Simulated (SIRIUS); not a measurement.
**Pd: equation of state with BLYP**

Crystal: Pd.

```
Pd
1.0
     0.00000    1.94650    1.94650
     1.94650    0.00000    1.94650
     1.94650    1.94650    0.00000
Pd
1
Direct
  0.00000 0.00000 0.00000
```

```json
{"Program": "SIRIUS 7.12.0", "Task": "equation of state", "Functional": "BLYP", "Potentials or basis": "all-electron FP-LAPW", "Cutoff": "169 eV", "Basis": "apw+lo standard", "k mesh": "12 × 12 × 12", "Occupations": "fermi-dirac, width 0.05 eV", "Spin": "no spin polarisation"}
```

- Equilibrium volume: 16.38 Å³/atom (rough: see the caveat)
- Bulk modulus: 120 GPa (rough)

Energy against volume, from the lowest point:
```tsv
volume (Å³/atom)	energy (meV/atom)
13.865	205.58
14.160	148.17
14.455	101.69
14.750	64.81
15.045	36.26
15.340	14.66
15.635	0.00
```

All runs of the series together: 3 min on 1 thread of Arm Neoverse V2, with other jobs on the host.

Caveat: the minimum lies near or beyond the end of the volumes run; the basis cutoff falls short for Ag, Pd and Pb here, so volumes come out up to a per cent or two small and moduli rough.
